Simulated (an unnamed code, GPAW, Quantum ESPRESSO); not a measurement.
# AlIr: programs and potentials compared

```
Ir Al
1.0
     2.99455    0.00000    0.00000
     0.00000    2.99455    0.00000
     0.00000    0.00000    2.99455
Ir Al
1 1
Cartesian
  1.4973 1.4973 1.4973
  0.0000 0.0000 0.0000
```

The cell comes from a database or a generator and needn't be the stable form of this composition.

Alike in all runs: task band structure; functional LDA; k mesh 9 × 9 × 9; occupations fermi-dirac, width 0.05 eV; no spin polarisation; no spin-orbit coupling. LDA stands for any of its common fits. Pressure is positive in compression and, in plane waves, holds the error of the finite cutoff.

```json
{"program and potentials": "unnamed code, all-electron LAPW, scalar-relativistic", "plane-wave cutoff (eV)": "-", "notes": "-", "pressure (GPa)": "-6.39"}
{"program and potentials": "GPAW, the program's PAW data sets (release 1.2.1) made for this functional", "plane-wave cutoff (eV)": "600", "notes": "9 valence electrons an atom on average", "pressure (GPa)": "-5.91"}
{"program and potentials": "Quantum ESPRESSO, PseudoDojo 0.4.1 SR LDA standard", "plane-wave cutoff (eV)": "762", "notes": "10 valence electrons an atom on average", "pressure (GPa)": "-7.66"}
```

The pressure spans -7.66 (Quantum ESPRESSO, PseudoDojo 0.4.1 SR LDA standard) to -5.91 GPa (GPAW, the program's PAW data sets (release 1.2.1) made for this functional), with all-electron results at -6.39.

The functional is the same throughout but for its coding, so the spread measures potentials, basis and numerics; runs on potential files found faulty are left out.

All three calculations put the cell under tension, so at this level of theory AlIr would contract from the given lattice parameter. The sign does not depend on the choice of potential. It fits the usual overbinding of LDA, which favours short bonds, although a cell that was itself somewhat expanded would give the same sign. Hybridisation between Ir 5d and Al 3s and 3p states makes such an aluminide stiff, so even a pressure of several GPa probably corresponds to only a small change in lattice parameter.

GPAW lies closer to the all-electron value of -6.39 GPa, on the less tensile side, while Quantum ESPRESSO overshoots it at -7.66 GPa. The set with more explicit valence electrons is thus the farther one, so a larger valence space alone does not secure agreement here; the construction of the Ir potential or residual basis error may matter more. Similar pressures at a single volume do not establish equally good agreement for the bulk modulus, which depends on how the pressure changes with volume.

Wall times with 2 atoms in the input: LDA band structure in the unnamed code, 18 s on one thread of Intel Xeon at 2.7 GHz. The hosts were shared with other jobs. The unnamed code was a development build. Quantum ESPRESSO was version 7.5.
